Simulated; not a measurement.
# ⁶⁹Ga NMR of the central transition in Ga₂Se₃

Cell: a COD entry, ions relaxed with PBE at fixed cell.

Space group Cc (No. 9); a = 6.6600, b = 11.6500, c = 6.6600 Å, β = 108.12°.

| site | Wyckoff | site symmetry | x | y | z |
| --- | --- | --- | --- | --- | --- |
| Ga1 | 4a | 1 | 0.5298 | 0.2524 | 0.0048 |
| Ga3 | 4a | 1 | 0.4996 | 0.9144 | 0.0017 |
| Se5 | 4a | 1 | 0.6396 | 0.7362 | 0.8940 |
| Se7 | 4a | 1 | 0.6722 | 0.0783 | 0.8880 |
| Se9 | 4a | 1 | 0.1290 | 0.9199 | 0.8591 |

One atom of each set is listed; the run and its k-mesh use a cell of 10 atoms with edges of 6.71, 6.71, 6.66 Å.

Level of theory: DFT, PBE, plane waves and PAW, scalar-relativistic, 420 eV cutoff, Γ-centred 8×8×7 k-points, Fermi–Dirac smearing 0.02 eV.

⁶⁹Ga has I = 3/2 and Q = 171.0 mb (Pyykkö 2018); at 14.1 T its Larmor frequency is ν₀ = 144.5 MHz. Only the quadrupole interaction is simulated: positions count from each site's isotropic chemical shift, and shift anisotropy, dipolar and J coupling are left out.

Simulated pattern of one Ga site (static powder, Gaussian broadening 10 kHz):

offset (kHz), height and a bar:
```
   -333.4          0 
   -319.9          0 
   -306.4         14 ####
   -292.9         48 ##############
   -279.4         52 ################
   -266.0         56 #################
   -252.5         60 ##################
   -239.0         66 ####################
   -225.5         77 #######################
   -212.0        100 ##############################
   -198.5         81 ########################
   -185.0         67 ####################
   -171.5         60 ##################
   -158.0         56 #################
   -144.5         52 ################
   -131.1         50 ###############
   -117.6         48 ##############
   -104.1         47 ##############
    -90.6         46 ##############
    -77.1         45 ##############
    -63.6         44 #############
    -50.1         44 #############
    -36.6         44 #############
    -23.1         44 #############
     -9.6         44 #############
      3.8         38 ###########
     17.3         35 ##########
     30.8         36 ###########
     44.3         38 ###########
     57.8         40 ############
     71.3         43 #############
     84.8         48 ##############
     98.3         54 ################
    111.8         68 ####################
    125.3         99 ##############################
    138.7         73 ######################
    152.2         52 ################
    165.7         14 ####
    179.2          0 
    192.7          0
```

**Question.** Which |C_Q| and η does the pattern imply?

**Answer.** The pattern spans 465 kHz before broadening and its centre of gravity is at -77.8 kHz, which fixes P_Q; the places of the horns and steps fix η. That gives P_Q = 21.2 MHz, |C_Q| = 21.1 MHz and η = 0.18, the values that the calculation gives site Ga3 (4 Se at 2.35–2.47 Å). The other sites have |C_Q| = 18.5 MHz. The sign of C_Q can't be read from the pattern.

At Ga3 V_zz points along its shortest bond, to Se (within 4°).

The run behind this (10 atoms in its input) took 2.3 min of wall time on 4 threads of AMD EPYC 9R14 (Zen 4), with a peak memory of 2.5 GiB. Command: `dft run input.yaml --threads 4 --pin off --max-ram 8192MiB --backend cpu --events-out ev --progress --plain --runs-dir out`. The host was shared, and the program was a development build.
